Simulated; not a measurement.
The system is WS2, a slab with vacuum.

```
W S
1.0
     3.18295    0.00000    0.00000
    -1.59148    2.75652    0.00000
     0.00000    0.00000   28.53222
W S
3 6
Direct
  0.66667 0.33333 0.43436
  0.66667 0.33333 0.88553
  0.00000 0.00000 0.65929
  0.66667 0.33333 0.60463
  0.00000 0.00000 0.37971
  0.00000 0.00000 0.83085
  0.66667 0.33333 0.71395
  0.00000 0.00000 0.48903
  0.00000 0.00000 0.94019
```

Base run:

- Program: an electronic-structure code
- Functional: PBEsol
- Potentials or basis: all-electron LAPW, scalar-relativistic
- Cutoff: 259 eV (chosen from the basis error)
- Basis error allowed: 0.002 eV/atom
- k mesh: 10 × 10 × 1
- Occupations: fermi-dirac, width 0.05 eV
- Spin: no spin polarisation

Its results: band gap on the k mesh 1.44 eV, indirect (least direct gap 2.10 eV); largest force 0.119 eV/Å.

Task: The run is repeated on the same cell with these changes: functional from PBEsol to r2SCAN. What comes out?

Result: Band gap on the k mesh 1.59 eV, indirect (least direct gap 2.24 eV); largest force 0.034 eV/Å.

r2SCAN gives the wider gap, since meta-GGAs in the generalised Kohn-Sham scheme recover part of the derivative discontinuity.

Caveats: spin-orbit coupling is left out, which moves the levels of the heavy elements.

A k mesh can miss the band edges.

Wall times with 9 atoms in the input: PBEsol band structure, 36 s; r2SCAN band structure, 38 s. They ran on 8 threads of Intel Xeon 6975P-C (Granite Rapids). The times give a sense of scale, and aren't a controlled comparison. The hosts were shared, and the program was a development build.
